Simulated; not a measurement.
# GdSF

Method: r²SCAN, scalar-relativistic; collinear spin; PAW, 500 eV, Γ-centred 6×6×4 mesh, 0.05 eV Gaussian smearing; PAW files: the program's generated set soft_2.

```
CELL_PARAMETERS angstrom
3.83505 0.00000 0.00000
0.00000 3.83505 0.00000
0.00000 0.00000 6.86123
ATOMIC_POSITIONS crystal
Gd 0.50000 0.00000 0.22866
Gd 0.00000 0.50000 0.77134
S 0.50000 0.00000 0.64651
S 0.00000 0.50000 0.35349
F 0.00000 0.00000 0.00000
F 0.50000 0.50000 0.00000
```

The chain of runs began from a cell as deposited in COD, expanded in volume.

Magnetic state: ferromagnetic, site spin moments Gd 6.92 μB.

The cell is relaxed to zero pressure at this level.

Elastic constants come from the stress of slightly strained cells with relaxed atoms, in GPa, Voigt order xx, yy, zz, yz, xz, xy in the Cartesian frame of the vectors above.

(1) Give the elastic tensor.

Answer:

(1) 
```
186  74  78   0   0   0
 74 186  78   0   0   0
 78  78 170   0   0   0
  0   0   0  58   0   0
  0   0   0   0  58   0
  0   0   0   0   0  74
```

Is the crystal mechanically stable, and what are its polycrystalline moduli?

Stable against homogeneous strain: the smallest eigenvalue of the tensor is 58 GPa. Hill averages: K = 111 GPa, G = 58 GPa, E = 149 GPa, ν = 0.28.

The equation of state, an independent route, gives B0 = 111 GPa; its match is the Reuss value, 111 GPa, which holds for uniform pressure.

It ran for 6.7 min on 4 threads of Intel(R) Xeon(R) Platinum 8488C (Sapphire Rapids) (shared host), peak memory 1.3 GiB.

These numbers lack spin–orbit coupling. Site moments are of spin, integrated over atomic spheres.
